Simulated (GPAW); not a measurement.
The system is AlCu3.

```
Cu Al
1.0
     0.00000    2.88801    2.88801
     2.88801    0.00000    2.88801
     2.88801    2.88801    0.00000
Cu Al
3 1
Cartesian
  4.3320 4.3320 4.3320
  1.4440 1.4440 1.4440
  2.8880 2.8880 2.8880
  0.0000 0.0000 0.0000
```

The cell comes from a database or a generator and needn't be the stable form of this composition.

| Property | Result |
| --- | --- |
| Program | GPAW 26.7.0 |
| Task | relaxation of cell and atoms |
| Functional | PBEsol |
| Dispersion | D3 |
| Potentials or basis | PAW data sets generated in the run's folder for this functional |
| Cutoff | 600 eV |
| Basis | pw |
| k mesh | 8 × 8 × 8 |
| Occupations | fermi-dirac, width 0.05 eV |
| Spin | no spin polarisation |

At the start: pressure -5.2 GPa; volume 12.04 Å³/atom.

Q: Where does the relaxation end?

A: Over 3 steps the energy falls by 6.7 meV/atom and the volume is 11.60 Å³/atom (-3.6 %); space group Fm-3m (No. 225, to 0.05 Å).

Step by step:
| step | energy change (eV) | largest force (eV/Å) | pressure (GPa) | volume (Å³) |
| --- | --- | --- | --- | --- |
| 1 | 0.0000 | 0.0000 | -5.23 | 48.18 |
| 2 | -0.0061 | 0.0000 | -4.66 | 47.97 |
| 3 | -0.0267 | 0.0000 | 0.27 | 46.42 |

Final structure:
```xyz
4
Lattice="0.0000 2.8525 2.8525 2.8525 0.0000 2.8525 2.8525 2.8525 0.0000" Properties=species:S:1:pos:R:3 pbc="T T T"
Cu    4.2787    4.2787    4.2787
Cu    1.4262    1.4262    1.4262
Cu    2.8525    2.8525    2.8525
Al    0.0000    0.0000    0.0000
```

Caveat: with this Cu data set, volumes or pressures lay over 1.5 % or 2 GPa off other programs in two to four cells of ten; the real-space grid changes only in steps as the cell moves; pairwise dispersion overbinds metals, which lowers pressure and volume.

Time and hardware: the PBEsol+D3 cell relaxation behind this (4 atoms in its input) needed 3.4 min of wall time on one thread of Arm Neoverse N1. The host was shared, so the time is rough.
